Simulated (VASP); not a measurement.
SnAu:

```
Sn Au
1.0
     4.36103    0.00000    0.00000
    -2.18051    3.77676    0.00000
     0.00000    0.00000    5.59400
Sn Au
2 2
Direct
  0.66667 0.33333 0.75000
  0.33333 0.66667 0.25000
  0.00000 0.00000 0.50000
  0.00000 0.00000 0.00000
```

The cell is a database's computed one.

| Item | Value |
| --- | --- |
| Program | VASP 6.6.1 |
| Task | relaxation of cell and atoms |
| Functional | PBEsol |
| Potentials or basis | VASP PAW PBE potentials, release 64 (Sn, Au) |
| Cutoff | 580 eV |
| k mesh | 12 × 12 × 8 |
| Occupations | gaussian, width 0.1 eV |
| Spin | no spin polarisation |

At the start: pressure -2.0 GPa; volume 23.03 Å³/atom.

Problem. How do energy, volume and symmetry change on relaxing?

Solution. Over 3 steps the energy falls by 3.4 meV/atom and the volume is 22.51 Å³/atom (-2.3 %); space group P6_3/mmc (No. 194, to 0.05 Å).

The path:
| step | energy change (eV) | largest force (eV/Å) | pressure (GPa) | volume (Å³) |
| --- | --- | --- | --- | --- |
| 1 | 0.0000 | 0.0000 | -1.98 | 92.14 |
| 2 | -0.0048 | 0.0000 | 1.74 | 88.39 |
| 3 | -0.0135 | 0.0000 | 0.00 | 90.02 |

Final structure:
```yaml
crystal:
  lattice:
    - [4.32906, 0.00000, 0.00000]
    - [-2.16453, 3.74908, 0.00000]
    - [0.00000, 0.00000, 5.54674]
  atoms:
    - { symbol: Sn, position: [0.66667, 0.33333, 0.75000] }
    - { symbol: Sn, position: [0.33333, 0.66667, 0.25000] }
    - { symbol: Au, position: [0.00000, 0.00000, 0.50000] }
    - { symbol: Au, position: [0.00000, 0.00000, 0.00000] }
```

Caveat: the PAW data sets were made with another functional, which shifts forces and pressure a little.

Time and hardware: the PBEsol cell relaxation behind this (4 atoms in its input) took 3.6 min (wall time) on one MPI rank of Intel Xeon Platinum 8488C (Sapphire Rapids). Launch command: `mpirun -np 1 vasp_std > vasp.out`. The host was shared with other jobs, which can slow a run.
